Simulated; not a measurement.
## Choice of functional: ScPt

```yaml
crystal:
  lattice:
    - [3.27000, 0.00000, 0.00000]
    - [0.00000, 3.27000, 0.00000]
    - [0.00000, 0.00000, 3.27000]
  atoms:
    - { symbol: Sc, position: [0.50000, 0.50000, 0.50000] }
    - { symbol: Pt, position: [0.00000, 0.00000, 0.00000] }
```

Atom numbers follow the list: Sc1, Pt2.

The conventional cell has a = 3.270 Å, b = 3.270 Å, c = 3.270 Å, α = 90.00°, β = 90.00°, γ = 90.00°. Around Sc (atom 1) lie 8 Pt at 2.83 Å. Pt (atom 2) is surrounded by 8 Sc at 2.83 Å.

The cell is COD entry 1537628, as deposited and not checked against the literature; nothing was relaxed.

Spin polarisation is left out, and whether a magnetic state lies lower isn't shown here.

No spin–orbit coupling, which matters for the heavy atoms here.

One fixed cell is solved with several functionals by full-potential LAPW, scalar-relativistically. A positive pressure means that the functional wants a larger cell.

Settings: a Γ-centred 10×10×10 k mesh, Fermi–Dirac smearing of 0.05 eV, basis error target 0.25 meV/atom, no spin polarisation.

(1) One of the runs gave P (GPa) = 4.69, lowest level at Γ above −25 eV, from the valence-band top or, without a gap, the Fermi level (eV) = -8.13. Which setting was it?
A. PBEsol
B. PBE
C. r²SCAN
D. LDA

Results:

(1) B. The full set:
| setting | P (GPa) | lowest level at Γ above −25 eV, from the valence-band top or, without a gap, the Fermi level (eV) |
| --- | --- | --- |
| PBE | 4.69 | -8.13 |
| LDA | -5.42 | -8.12 |
| PBEsol | -1.16 | -8.16 |
| r²SCAN | 2.25 | -8.59 |

Cost: 4 timed runs behind this (inputs of 2 atoms) needed 17 to 39 s of wall time each, on one thread (processor not recorded). The program was a development build.
